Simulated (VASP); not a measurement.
# CdSe in VASP: one cell, several levels of theory

Aim: gap, levels, forces and stress of CdSe in the wurtzite structure at fixed geometry. Runs: PBE, LDA, PBEsol. The results are then set beside those of the unnamed code for the same cell.

Code: VASP 6.6.1. PAW datasets, plane waves. (Simulation; spin polarisation is off.)

**Measured values to compare with.**

Wurtzite CdSe is hexagonal, space group P6₃mc. Refinement of the x-ray pair distribution function of a bulk powder at room temperature gave a = 4.3014 ± 0.0004 Å and c = 7.0146 ± 0.0009 Å in a model without stacking faults [1]. A model with a fault density of 33% hardly changes a and lowers c to 7.0123 Å [1]. Reprocessed synchrotron data for bulk powder gave a = 4.2996 Å and c = 7.0113 Å by the same kind of refinement [2]. The result of [2] and the fault-free result of [1] thus differ by about 0.002 Å in a and 0.003 Å in c. The mean Cd–Se nearest-neighbour distance, from a Gaussian fit to the first peak of the distribution function, is 2.6353 ± 0.0003 Å [1].

The optical gap has been measured on thin films. An untreated film about 100 nm thick, sputtered on borosilicate glass, gave a direct gap of 1.76 eV from a Tauc plot [3]. For films grown by pulsed laser deposition on ITO-coated glass, Tauc plots gave 1.61 to 1.72 eV depending on growth temperature, the highest value belonging to the film grown at 200 °C [4]. The lowest of these values lie clearly below the room-temperature gap of bulk crystals, roughly 1.7 eV, and should not be taken as the gap of the pure crystal. For growth at 250 °C, ellipsometry gave 1.71 ± 0.03 eV, in agreement with the Tauc value of 1.7 eV [4].

Inelastic x-ray scattering from bulk powder at room temperature, with a resolution of about 1.7 meV, shows peaks in the phonon density of states near 6, 16 and 22 meV [5]. The lowest arises where the transverse acoustic branches flatten towards the zone edge [5]. The highest belongs to the optical branches, and a gap region at 17–21 meV lies below it [5].

Sources

[1] "Quantitative size-dependent structure and strain determination of CdSe nanoparticles using atomic pair distribution function analysis" (2007, arXiv:0704.1288)
[2] "PDFgetX3: A rapid and highly automatable program for processing powder diffraction data into total scattering pair distribution functions" (2012, arXiv:1211.7126)
[3] "Optoelectrical Properties of Treated CdSe Thin Films with Variations in Indium Chloride Concentration" (2023, doi:10.3390/ma16114108)
[4] "Ellipsometry Study of CdSe Thin Films Deposited by PLD on ITO Coated Glass Substrates" (2021, doi:10.3390/ma14123307)
[5] "Size-dependent lattice dynamics of atomically precise cadmium selenide quantum dots" (2018, arXiv:1810.08883)

The values used for the comparison:

From a printed reference work, data compilation, for a bulk crystal of CdSe at 2 K: band gap 1.841 eV.

The results are compared with them further down.

## (1) The structure to begin with

The cell comes from an earlier relaxation with r2SCAN in another program.

Space group P6_3mc (No. 186), hexagonal; conventional cell a = 4.341 Å, c = 7.077 Å, 28.87 Å³ an atom. Cd has 4 Se at 2.66 Å; Se has 4 Cd at 2.66 Å.

As a file:

```cif
data_structure
_symmetry_space_group_name_H-M 'P 1'
_symmetry_Int_Tables_number 1
_cell_length_a 4.3407
_cell_length_b 4.3407
_cell_length_c 7.0766
_cell_angle_alpha 90.000
_cell_angle_beta 90.000
_cell_angle_gamma 120.000
_cell_volume 115.47
loop_
_atom_site_label
_atom_site_type_symbol
_atom_site_fract_x
_atom_site_fract_y
_atom_site_fract_z
_atom_site_occupancy
Cd1 Cd 0.33333 0.66667 0.99952 1
Cd2 Cd 0.66667 0.33333 0.49952 1
Se1 Se 0.33333 0.66667 0.37548 1
Se2 Se 0.66667 0.33333 0.87548 1
```

## (2) Single point with PBE

Input file INCAR:

```
ENCUT = 520.000000
SIGMA = 0.020000
EDIFF = 1.00e-07
GGA = PE
PREC = Accurate
IBRION = -1
ISIF = 2
ISMEAR = -1
NBANDS = 26
NELM = 120
NSW = 0
LASPH = .TRUE.
LCHARG = .FALSE.
LWAVE = .FALSE.
LREAL = .FALSE.
```

Input file KPOINTS:

```
KPOINTS created by Atomic Simulation Environment
0
Gamma
12 12 4
0 0 0
```

Input file KPOINTS_OPT:

```
special points
6
Reciprocal
0.0000000000 0.0000000000 0.0000000000 1
0.5000000000 0.0000000000 0.0000000000 1
0.3333333333 0.3333333333 0.0000000000 1
0.0000000000 0.0000000000 0.5000000000 1
0.5000000000 0.0000000000 0.5000000000 1
0.3333333333 0.3333333333 0.5000000000 1
```

Input file POSCAR:

```
Cd Se
 1.0000000000000000
     4.3407236659636759    0.0000000000000000    0.0000000000000000
    -2.1703618329818379    3.7591769655328608   -0.0000000000000000
     0.0000000000000000    0.0000000000000000    7.0766459801944537
 Cd  Se
   2   2
Cartesian
 -0.0000000000000000  2.5061179770219075 -0.0033685105816551
  2.1703618329818379  1.2530589885109538  3.5349544795155721
 -0.0000000000000000  2.5061179770219075  2.6571107531545759
  2.1703618329818379  1.2530589885109538  6.1954337432518027
```

Potentials: the recommended PBE PAW datasets, 36 valence electrons in the neutral cell.

Started as:

```bash
mpirun -np 1 vasp_std
```

Standard output, without the iteration lines:

```text
POSCAR found type information on POSCAR CdSe
 POSCAR found :  2 types and       4 ions
 LDA part: xc-table for (Slater+PW92), standard interpolation
 POSCAR, INCAR and KPOINTS ok, starting setup
 FFT: planning ... GRIDC
 FFT: planning ... GRID_SOFT
 FFT: planning ... GRID
 WAVECAR not read
 entering main loop
 Start KPOINTS_OPT (optional k-point list driver)
k-point batch [1-6\6]
```

OSZICAR:

```text
N       E                     dE             d eps       ncg     rms          rms(c)
DAV:   1     0.240335509168E+03    0.24034E+03   -0.17061E+04  2964   0.124E+03
DAV:   2     0.129519227212E+01   -0.23904E+03   -0.23173E+03  3238   0.307E+02
DAV:   3    -0.116191990947E+02   -0.12914E+02   -0.12841E+02  3534   0.709E+01
DAV:   4    -0.117302668087E+02   -0.11107E+00   -0.11096E+00  3276   0.622E+00
DAV:   5    -0.117309492746E+02   -0.68247E-03   -0.68243E-03  3420   0.472E-01    0.833E+00
DAV:   6    -0.110065049095E+02    0.72444E+00   -0.12478E+00  3516   0.107E+01    0.662E+00
DAV:   7    -0.109740026921E+02    0.32502E-01   -0.50317E-01  3114   0.358E+00    0.259E+00
DAV:   8    -0.109732174315E+02    0.78526E-03   -0.48757E-02  3086   0.219E+00    0.375E-01
DAV:   9    -0.109733096283E+02   -0.92197E-04   -0.67143E-03  3240   0.926E-01    0.977E-02
DAV:  10    -0.109734714397E+02   -0.16181E-03   -0.77822E-04  3114   0.298E-01    0.713E-02
DAV:  11    -0.109735651177E+02   -0.93678E-04   -0.22231E-04  3054   0.838E-02    0.282E-02
DAV:  12    -0.109735574978E+02    0.76199E-05   -0.40499E-05  3288   0.650E-02    0.811E-03
DAV:  13    -0.109735597105E+02   -0.22127E-05   -0.10070E-05  3046   0.209E-02    0.640E-03
DAV:  14    -0.109735596778E+02    0.32763E-07   -0.60499E-07  3148   0.496E-03
   1 F= -.10973560E+02 E0= -.10973560E+02  d E =-.898548E-09
       N       E                     dE             ncg
DAV:   1     0.424352967562E+04   -0.44624E+04      312
DAV:   2     0.284923317339E+04   -0.13943E+04      344
DAV:   3     0.277894226557E+04   -0.70291E+02      366
DAV:   4     0.277832093960E+04   -0.62133E+00      336
DAV:   5     0.277831663246E+04   -0.43071E-02      350
DAV:   6     0.277831657443E+04   -0.58027E-04      352
DAV:   7     0.277831657332E+04   -0.11069E-05      358
DAV:   8     0.277831657330E+04   -0.23429E-07      280
```

The lines after F= are the extra pass for the points of KPOINTS_OPT, at fixed density; their E is not a total energy.

OUTCAR, selected sections:

```text
k-points           NKPTS =     57   k-points in BZ     NKDIM =     57   number of bands    NBANDS=     26

   NELECT =      36.0000    total number of electrons

   dimension x,y,z NGX =    32 NGY =   32 NGZ =   54
   dimension x,y,z NGXF=    64 NGYF=   64 NGZF=  108

  energy-cutoff  :      520.00
  volume of cell :      115.47
      direct lattice vectors                 reciprocal lattice vectors
     4.340723666  0.000000000  0.000000000     0.230376333  0.133007838  0.000000000
    -2.170361833  3.759176966  0.000000000     0.000000000  0.266015676  0.000000000
     0.000000000  0.000000000  7.076645980     0.000000000  0.000000000  0.141309881

 k-points in reciprocal lattice and weights: KPOINTS created by Atomic Simulation Env
   0.00000000  0.00000000  0.00000000       0.002
   0.08333333  0.00000000  0.00000000       0.010
   0.16666667  0.00000000  0.00000000       0.010
   0.25000000  0.00000000  0.00000000       0.010
   0.33333333  0.00000000  0.00000000       0.010
   0.41666667  0.00000000  0.00000000       0.010
   0.50000000  0.00000000  0.00000000       0.005
   0.08333333  0.08333333  0.00000000       0.010
[... 49 more k-points ...]

 E-fermi :   1.0569

 k-point     1 :       0.0000    0.0000    0.0000
  band No.  band energies     occupation
      1     -11.7152      2.00000
      2     -11.3600      2.00000
      3      -7.1007      2.00000
      4      -7.0951      2.00000
      5      -7.0951      2.00000
      6      -7.0321      2.00000
      7      -7.0321      2.00000
      8      -6.7880      2.00000
      9      -6.7880      2.00000
     10      -6.7299      2.00000
     11      -6.7299      2.00000
     12      -6.4771      2.00000
     13      -3.4901      2.00000
     14       0.0119      2.00000
     15       0.0119      2.00000
     16       0.6999      2.00000
     17       0.7416      2.00000
     18       0.7416      2.00000
     19       1.3520      0.00000
     20       2.9133      0.00000
     21       6.5968      0.00000
     22       6.5968      0.00000
     23       6.8877      0.00000
     24       7.7337      0.00000
     25       7.7337      0.00000
     26       8.3680      0.00000

 k-point     2 :       0.0833    0.0000    0.0000
  band No.  band energies     occupation
      1     -11.6947      2.00000
      2     -11.3505      2.00000
      3      -7.0952      2.00000
      4      -7.0877      2.00000
      5      -7.0785      2.00000
      6      -7.0233      2.00000
      7      -7.0220      2.00000
      8      -6.7916      2.00000
      9      -6.7882      2.00000
     10      -6.7367      2.00000
     11      -6.7285      2.00000
     12      -6.4648      2.00000
     13      -3.4485      2.00000
     14      -0.3118      2.00000
     15      -0.0746      2.00000
     16       0.1390      2.00000
     17       0.6529      2.00000
     18       0.6928      2.00000
     19       1.9374      0.00000
     20       3.2391      0.00000
     21       6.3548      0.00000
     22       6.7032      0.00000
     23       6.9914      0.00000
     24       7.5680      0.00000
     25       7.8952      0.00000
     26       8.2411      0.00000

 k-point     3 :       0.1667    0.0000    0.0000
  band No.  band energies     occupation
      1     -11.6376      2.00000
      2     -11.3254      2.00000
      3      -7.0770      2.00000
      4      -7.0684      2.00000
      5      -7.0326      2.00000
      6      -6.9956      2.00000
      7      -6.9943      2.00000
      8      -6.8014      2.00000
      9      -6.7869      2.00000
     10      -6.7518      2.00000
     11      -6.7246      2.00000
     12      -6.4321      2.00000
     13      -3.3359      2.00000
     14      -0.9935      2.00000
     15      -0.6400      2.00000
     16      -0.2931      2.00000
     17       0.5025      2.00000
     18       0.5574      2.00000
     19       2.6687      0.00000
     20       3.8483      0.00000
     21       5.9868      0.00000
     22       6.9529      0.00000
     23       6.9618      0.00000
     24       7.5684      0.00000
     25       7.9600      0.00000
     26       8.3419      0.00000

 k-point     4 :       0.2500    0.0000    0.0000
  band No.  band energies     occupation
      1     -11.5560      2.00000
      2     -11.2937      2.00000
      3      -7.0546      2.00000
      4      -7.0450      2.00000
      5      -6.9726      2.00000
      6      -6.9566      2.00000
      7      -6.9340      2.00000
      8      -6.8134      2.00000
      9      -6.7799      2.00000
     10      -6.7638      2.00000
     11      -6.7193      2.00000
     12      -6.3881      2.00000
     13      -3.2020      2.00000
     14      -1.6811      2.00000
     15      -1.3411      2.00000
     16      -0.5614      2.00000
     17       0.2539      2.00000
     18       0.3733      2.00000
     19       3.2700      0.00000
     20       4.1886      0.00000
     21       5.8797      0.00000
     22       6.6360      0.00000
     23       7.1660      0.00000
     24       7.8620      0.00000
     25       8.1242      0.00000
     26       8.6833      0.00000

 k-point     5 :       0.3333    0.0000    0.0000
  band No.  band energies     occupation
      1     -11.4684      2.00000
      2     -11.2671      2.00000
      3      -7.0360      2.00000
      4      -7.0261      2.00000
      5      -6.9280      2.00000
      6      -6.9197      2.00000
      7      -6.8542      2.00000
      8      -6.8175      2.00000
      9      -6.7660      2.00000
     10      -6.7366      2.00000
     11      -6.7131      2.00000
     12      -6.3499      2.00000
     13      -3.1676      2.00000
     14      -2.2227      2.00000
     15      -1.8048      2.00000
     16      -0.8055      2.00000
     17      -0.0661      2.00000
     18       0.1937      2.00000
     19       3.6673      0.00000
     20       4.1776      0.00000
     21       5.7985      0.00000
     22       6.5331      0.00000
     23       7.2285      0.00000
     24       8.2269      0.00000
     25       8.5542      0.00000
     26       8.8760      0.00000

[... the tables of k-points 6 to 57 left out ...]

  Total        1.2306009      1.2306009      1.2832361      0.0000000     -0.0000000      0.0000000
  in kB       17.0743991     17.0743991     17.8047041      0.0000000     -0.0000000      0.0000000
  external PRESSURE =      17.3178341 kB  Pullay stress =       0.0000000 kB

 POSITION                                       TOTAL-FORCE (eV/Angst)
 -----------------------------------------------------------------------------------
      0.00000      2.50612      7.07328         0.000000      0.000000      0.001469
      2.17036      1.25306      3.53495        -0.000000     -0.000000      0.001469
      0.00000      2.50612      2.65711         0.000000     -0.000000     -0.001469
      2.17036      1.25306      6.19543        -0.000000      0.000000     -0.001469
 -----------------------------------------------------------------------------------
    total drift:                               -0.000000     -0.000000      0.000224

  FREE ENERGIE OF THE ION-ELECTRON SYSTEM (eV)
  ---------------------------------------------------
  free  energy   TOTEN  =       -10.9735596778 eV

  energy  without entropy=      -10.9735596769  energy(sigma->0) =      -10.97355968
```

Hardware: 1 MPI rank of Intel Xeon Platinum 8488C, shared host.

The levels at the points of KPOINTS_OPT are read from vasprun.xml.

Near the gap, in eV above the top of the last filled band v; c is the band after it:

```tsv
point	v−1	v	c	c+1
Γ	0.00	0.00	0.61	2.17
M	-1.27	-0.72	3.16	3.33
K	-1.80	-1.61	4.28	4.68
A	-0.38	-0.38	2.32	2.32
L	-1.29	-1.29	2.92	2.92
H	-1.07	-1.07	3.72	3.72
```

The PBE gap is 0.61 eV, direct at Γ. The pressure is 1.73 GPa; the forces vanish within 0.01 eV/Å.

(Part 1 of 3 ends here.)

Wall-clock times with 4 atoms in the input: PBE single point, 1.7 min; LDA single point, 1.8 min; PBEsol single point, 1.9 min. They ran on one MPI rank of Intel Xeon Platinum 8488C. The times give a sense of scale, and aren't a controlled comparison. The machines were shared with other jobs.
